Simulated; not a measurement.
Structure: an 8-atom cell of TlInTe2 started from a crystallographic database, at its r2SCAN+rVV10 minimum. The symmetry is I4/mcm (No. 140, tetragonal); conventional cell a = 8.523 Å, c = 7.222 Å, 32.79 Å³ an atom. Around Tl lie 2 Tl at 3.61 Å and 8 Te at 3.61 Å; around In lie 4 Te at 2.83 Å; around Te lie 2 In at 2.83 Å and 4 Tl at 3.61 Å.

```xyz
8
Lattice="-4.2614 4.2614 3.6111 4.2614 -4.2614 3.6111 4.2614 4.2614 -3.6111" Properties=species:S:1:pos:R:3 pbc="T T T"
Tl    0.0000    0.0000    1.8056
Tl    0.0000    0.0000    5.4167
In    0.0000    4.2614    1.8056
In    4.2614    0.0000    1.8056
Te    1.5368    5.7982    0.0000
Te    2.7246    1.5368    0.0000
Te    2.7246   -1.5368    3.6111
Te    1.5368    2.7246    3.6111
```

5 runs of the program on this cell differ in the functional (and in the settings that go with it). Levels are in eV from each run's valence top; v1 is the last filled band, c1 the first empty one.

Run A, mean stress -2.1 GPa (compression positive):
```
point     v5     v3     v1    c1    c2    c3
    Γ  -2.82  -1.08  -0.63  1.70  2.48  3.05
    X  -1.61  -1.06  -0.74  1.13  1.55  1.85
    M  -1.75  -1.20   0.00  0.54  1.32  2.40
    Z  -1.36  -1.16  -0.04  0.49  1.67  1.74
```

Run B, mean stress +0.9 GPa (compression positive):
```
point     v5     v3     v1    c1    c2    c3
    Γ  -2.83  -1.11  -0.72  2.16  2.81  3.43
    X  -1.62  -1.08  -0.75  1.43  1.89  2.39
    M  -1.80  -1.29   0.00  1.00  1.65  2.80
    Z  -1.42  -1.24  -0.04  0.92  2.04  2.21
```

Run C, mean stress +0.5 GPa (compression positive):
```
point     v5     v3     v1    c1    c2    c3
    Γ  -3.25  -1.28  -0.80  3.02  3.93  4.40
    X  -1.76  -1.29  -0.86  2.32  2.67  3.15
    M  -1.98  -1.46   0.00  1.68  2.62  3.64
    Z  -1.57  -1.42  -0.04  1.63  2.95  2.95
```

Run D, mean stress +0.6 GPa (compression positive):
```
point     v5     v3     v1    c1    c2    c3
    Γ  -3.14  -1.25  -0.79  2.39  3.23  3.73
    X  -1.72  -1.26  -0.83  1.70  2.06  2.54
    M  -1.94  -1.43   0.00  1.09  1.98  3.01
    Z  -1.55  -1.39  -0.04  1.05  2.35  2.35
```

Run E, mean stress +1.7 GPa (compression positive):
```
point     v5     v3     v1    c1    c2    c3
    Γ  -2.82  -1.09  -0.67  1.79  2.54  3.13
    X  -1.61  -1.06  -0.75  1.20  1.61  1.96
    M  -1.76  -1.23   0.00  0.65  1.39  2.47
    Z  -1.38  -1.19  -0.04  0.59  1.75  1.83
```

Q: Match the runs to LDA, PBE, r2SCAN, HSE06, PBE0.

A: A is LDA, B is r2SCAN, C is PBE0, D is HSE06, E is PBE. In order of the gap: LDA 0.32, PBE 0.42, r2SCAN 0.73, HSE06 0.93, PBE0 1.51 eV.

No spin polarisation and no zero-point or thermal motion.

Spin-orbit coupling is left out; in compounds of Pb, Bi, Tl or Hg it can lower a gap by up to about 1 eV, split its edges or invert the bands.

The stress of a hybrid is loosely converged in these runs.

Cost: 7 timed runs behind this (inputs of 8 atoms) took 12 s to 7.6 min of wall time each (median 22 s), on 4 threads of Intel Xeon Platinum 8375C (Ice Lake). Among them: LDA single point, 12 s; PBE band structure, 17 s; r2SCAN single point, 22 s; r2SCAN+rVV10 relaxation, 83 s; PBE0 single point, 7.6 min; HSE06 single point, 7.6 min. Launch command: `dft run input.yaml --threads 4 --pin off --max-ram 7372MiB --backend cpu --events-out ev --progress --plain --runs-dir out`. Each time covers all that its run computed. The hosts were shared, and the program was a development build.
